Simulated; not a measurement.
## What DFT gives for Yb2Si2O7

```yaml
crystal:
  lattice:
    - [3.43791, 4.48566, 0.00000]
    - [3.43791, -4.48566, 0.00000]
    - [0.99816, 0.00000, -4.64808]
  atoms:
    - { symbol: Yb, position: [0.30687, 0.69313, 0.00000] }
    - { symbol: Yb, position: [0.69313, 0.30687, 0.00000] }
    - { symbol: Si, position: [0.21890, 0.21890, 0.58750] }
    - { symbol: Si, position: [0.78110, 0.78110, 0.41250] }
    - { symbol: O, position: [0.00000, 0.00000, 0.50000] }
    - { symbol: O, position: [0.38310, 0.38310, 0.28490] }
    - { symbol: O, position: [0.61690, 0.61690, 0.71510] }
    - { symbol: O, position: [0.38650, 0.08570, 0.78030] }
    - { symbol: O, position: [0.91430, 0.61350, 0.21970] }
    - { symbol: O, position: [0.61350, 0.91430, 0.21970] }
    - { symbol: O, position: [0.08570, 0.38650, 0.78030] }
```

The numbers come from plane-wave PAW DFT: PBE, no spin polarisation, 420 eV, 4×4×4 (shifted by 0, 0, 0.5 steps) k points, fermi-dirac occupations (width 0.1 eV). Nothing was relaxed.

Q: Is it stable against the elements?

A: -2.88 eV an atom against the elements' usual phases (free molecules for gases, crystals otherwise, with no correction for O₂ or N₂), so it is bound against them; other compounds may still compete. Relaxing would lower it.

Q: Is the cell too large or too small?

A: The pressure is 1.0 GPa (compression positive), so with the atoms held at these fractions the cell would first expand. The principal stresses 0.3, 0.8, 2.0 GPa differ, so its shape would change too.

Q: Which atom feels the largest force, and which way?

A: The largest is on Si4 (and as large on other atoms): 0.37 eV/Å, components (0.01, 0.00, 0.37). It makes 151° with the line to a nearest neighbour, O7 at 1.63 Å, pointing away from it.

Q: Which element gives electrons and which takes them?

A: Bader charges in e: Yb +2.09, Si +3.25, O -1.67 to -1.49. In the mean Si gives up most and O takes most.

Q: What happens at the Fermi level?

A: It is a metal on this mesh, though the bands barely overlap, with about 17 states/eV a cell as the mean within 0.25 eV of the Fermi level, mostly Yb f (73 %) and O p (25 %).

Origin: a database entry at a rescaled volume. Caveats: no spin polarisation, so a magnetic state may lie lower; the k mesh is coarse if the cell is a metal; f levels without a U or exact exchange are poorly placed.

Cost: the run behind this (11 atoms in its input) needed 2.7 min on one thread (processor not recorded). The program was a development build.
